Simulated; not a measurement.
## ZnPt: strain and displacement

```
Zn Pt
1.0
     2.86400    0.00000    0.00000
     0.00000    2.86400    0.00000
     0.00000    0.00000    3.51000
Zn Pt
1 1
Direct
  0.50000 0.50000 0.50000
  0.00000 0.00000 0.00000
```

Atoms are numbered in the order listed.

Conventional cell: a = 2.864 Å, b = 2.864 Å, c = 3.510 Å, α = 90.00°, β = 90.00°, γ = 90.00°. Around Zn (atom 1) lie 8 Pt at 2.68 Å and 4 Zn at 2.86 Å. Around Pt (atom 2) lie 8 Zn at 2.68 Å and 4 Pt at 2.86 Å.

The cell is COD entry 1522602, as deposited and not checked against the literature; nothing was relaxed.

Spin–orbit coupling is left out, though it moves levels of the heavy atoms by tenths of an eV or more.

These are results of an electronic-structure code, DFT, PBE, all-electron PAW with datasets made for the crystal, scalar-relativistic, not measurements.

Numerical set-up: a Γ-centred 14×14×12 k mesh, Fermi–Dirac smearing of 0.03 eV, cutoff 280 eV (chosen by the program for this cell), no spin polarisation.

The unchanged cell is at 2.50 GPa.

In a metal, stresses and small energies carry noise from the k mesh.

x, y and z are the Cartesian axes of the cell as listed; fractional coordinates follow a strain, and an engineering shear is twice the off-diagonal strain component.

(1) With this change (z strained by +4 % at fixed volume), what becomes of the energy and stress?

(2) With this change (z strained by +1.5 % at fixed volume), what becomes of the energy and stress?

(3) With this change (atom 2 (Pt) moved by (0.0500, 0.0000, 0.0000) Å), what becomes of the energy and stress and forces?

(4) What force constant does this one finite step give for Pt2 along its displacement (all its periodic images move with it)?

Results:

(1) Energy change +9 meV/atom; stress change (xx, yy, zz, yz, xz, xy) 2.25, 2.25, -2.82, 0.00, 0.00, 0.00 GPa, compression positive.

(2) Energy change +1 meV/atom; stress change (xx, yy, zz, yz, xz, xy) 0.78, 0.78, -1.05, 0.00, 0.00, 0.00 GPa, compression positive.

(3) Energy change +3 meV/atom; stress change (xx, yy, zz, yz, xz, xy) 0.04, 0.15, 0.23, 0.00, 0.00, 0.00 GPa, compression positive; change of the force on Pt2 (-0.212, 0.000, 0.000) eV/Å.

(4) k = −ΔF·u/|u|² = 4.23 eV/Å², so the force pulls the atom back.

Time and hardware: 4 timed runs behind this (inputs of 2 atoms) took 26 to 74 s of wall time each, on one thread (processor not recorded). The program was a development build.
